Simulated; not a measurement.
A 5-atom cell of GeF4 started from a crystallographic database, relaxed with r2SCAN+rVV10: 5 runs in a PAW code, each a construction of maximally localised Wannier functions. It is cubic, I-43m (No. 217); conventional cell a = 5.270 Å, 14.63 Å³ an atom. Ge is surrounded by 4 F at 1.69 Å; F is surrounded by 1 Ge at 1.69 Å. (Simulation; spin polarisation is off.)

```xyz
5
Lattice="-2.6349 2.6349 2.6349 2.6349 -2.6349 2.6349 2.6349 2.6349 -2.6349" Properties=species:S:1:pos:R:3 pbc="T T T"
Ge    0.0000    0.0000    0.0000
F     0.9763    0.9763    0.9763
F    -1.6586    1.6586    1.6586
F     1.6586    1.6586   -1.6586
F     1.6586   -1.6586    1.6586
```

Windows count from the top of the filled bands; a dash means that no such window was set (without an outer window there is no disentanglement). Rows marked drawn have settings drawn at random (some not listed).

```json
{"functional": "PBE", "SCF mesh": "6×6×6", "trial orbitals": "F s, F p", "functions": "16", "mesh": "4×4×4", "window (eV)": "–", "frozen (eV)": "–", "settings": "chosen", "Ω total (Å²)": "8.89", "Ω invariant (Å²)": "7.72", "largest spread (Å²)": "0.62", "least projectability": "0.77", "interpolation miss of the model's filled bands (eV, to the nearest computed level)": "0.002"}
{"functional": "PBE", "SCF mesh": "6×6×6", "trial orbitals": "F s, F p", "functions": "16", "mesh": "6×6×6", "window (eV)": "–", "frozen (eV)": "–", "settings": "chosen", "Ω total (Å²)": "9.03", "Ω invariant (Å²)": "7.86", "largest spread (Å²)": "0.63", "least projectability": "0.77", "interpolation miss of the model's filled bands (eV, to the nearest computed level)": "0.000"}
{"functional": "PBE", "SCF mesh": "6×6×6", "trial orbitals": "F p", "functions": "12", "mesh": "4×4×4", "window (eV)": "–", "frozen (eV)": "–", "settings": "chosen", "Ω total (Å²)": "7.23", "Ω invariant (Å²)": "7.18", "largest spread (Å²)": "0.72", "least projectability": "0.77", "interpolation miss of the model's filled bands (eV, to the nearest computed level)": "0.002"}
{"functional": "r2SCAN", "SCF mesh": "6×6×6", "trial orbitals": "F p", "functions": "12", "mesh": "4×4×4", "window (eV)": "–", "frozen (eV)": "–", "settings": "chosen", "Ω total (Å²)": "7.06", "Ω invariant (Å²)": "7.02", "largest spread (Å²)": "0.70", "least projectability": "0.79", "interpolation miss of the model's filled bands (eV, to the nearest computed level)": "0.001"}
{"functional": "PBE", "SCF mesh": "6×6×6", "trial orbitals": "F p (loose tolerance)", "functions": "12", "mesh": "4×4×4", "window (eV)": "–", "frozen (eV)": "–", "settings": "drawn", "Ω total (Å²)": "7.23", "Ω invariant (Å²)": "7.18", "largest spread (Å²)": "0.72", "least projectability": "0.77", "interpolation miss of the model's filled bands (eV, to the nearest computed level)": "0.002"}
```

For F s, F p with PBE the spread goes 8.89 Å² (4×4×4), 9.03 Å² (6×6×6): finite differences on a coarse mesh understate it.

The runs are scalar-relativistic, without spin-orbit coupling.

Time and hardware: 5 timed runs behind this (inputs of 5 atoms) took 3.4 to 6.3 s of wall time each (median 3.7 s), on 2 threads of AMD EPYC 7R13 (Zen 3). Launch command: `dft run input.yaml --threads 2 --pin off --max-ram 20275MiB --backend cpu --events-out ev --progress --plain --runs-dir out`. The hosts were shared, so the times are rough. The program was a development build.
